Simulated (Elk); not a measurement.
CdSe (Cadmoselite):

```
CELL_PARAMETERS angstrom
4.30000 0.00000 0.00000
-2.15000 3.72391 0.00000
0.00000 0.00000 7.02000
ATOMIC_POSITIONS crystal
Cd 0.66667 0.33333 0.50000
Cd 0.33333 0.66667 0.00000
Se 0.66667 0.33333 0.88500
Se 0.33333 0.66667 0.38500
```

Base run:

| Property | Result |
| --- | --- |
| Program | Elk 11.2.3 (patched build) |
| Functional | LDA |
| Potentials or basis | APW+lo |
| rgkmax | 8 |
| k mesh | 7 × 7 × 4 |
| Occupations | fermi-dirac, width 0.05 eV |
| Spin | no spin polarisation |

Its results: band gap on the k mesh 0.43 eV, direct.

Task: The run is repeated on the same cell with these changes: functional from LDA to TB-mBJ. What comes out?

Result: Band gap on the k mesh 2.14 eV, direct.

Caveats: some core charge leaks from the spheres; this is a model potential without an energy functional, so only levels have meaning (some runs).

Wall time of the runs with 4 atoms in the input: LDA band structure, 90 s; TB-mBJ band structure, 7.4 min. They ran on 4 threads of Arm Neoverse V2. Launch command: `OMP_NUM_THREADS=4 elk`. This isn't a like-for-like benchmark. The hosts were shared, so the times are rough.
